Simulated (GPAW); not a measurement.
Runs of GPAW 26.7.0 on TePd. Symmetry: P6_3/mmc, No. 194, hexagonal system. The conventional cell has a = 4.152 Å, b = 4.152 Å, c = 5.672 Å, α = 90.00°, β = 90.00°, γ = 120.00°. Te (site symmetry -6m2) has 6 Pd at 2.79 Å as nearest neighbours. Pd (site symmetry -3m) has 6 Te at 2.79 Å and 2 Pd at 2.84 Å as nearest neighbours. 

| level | gap on the mesh (eV) | pressure (GPa) | relaxed volume (Å³/atom) |
| --- | --- | --- | --- |
| PBEsol+D3(BJ) | none | -0.1 | (a) |
| PBEsol+D3(BJ)+ATM | none | 0.0 | (b) |
| PBEsol+D4 | none | -0.1 | 20.55 |
| PBEsol | none | 0.0 | 20.93 |
| PBEsol+D3 | none | 0.0 | 20.42 |

Alike in all rows: task relaxation of cell and atoms; potentials or basis PAW data sets generated in the run's folder for this functional, pw; no spin polarisation; cell relaxed; k mesh 5 × 5 × 3; cutoff (eV) 600; smearing fermi-dirac 0.05 eV; the mesh is coarse, so values aren't converged.

Q: Fill in the values left out.

A: (a) 20.22; (b) 20.33.

Caveats: all runs use coarse meshes; the real-space grid changes only in steps as the cell moves; pairwise dispersion overbinds metals, which lowers pressure and volume (some runs).

A k mesh can miss the band edges, and the runs leave out spin-orbit coupling on Pd, Te.

A gap of «none» marks a metal or a gap under the smearing width.

Runs at the PBE level aren't shown here.

Timing: 5 timed runs behind this (inputs of 4 atoms) took 1.9 to 4.7 min of wall time each (median 2.9 min), on one thread of Arm Neoverse V2. For example: PBEsol cell relaxation, 1.9 min; PBEsol+D3(BJ) cell relaxation, 2.7 min; PBEsol+D3 cell relaxation, 2.9 min; PBEsol+D4 cell relaxation, 4.7 min. Each time covers all that its run computed. The hosts were shared with other jobs.
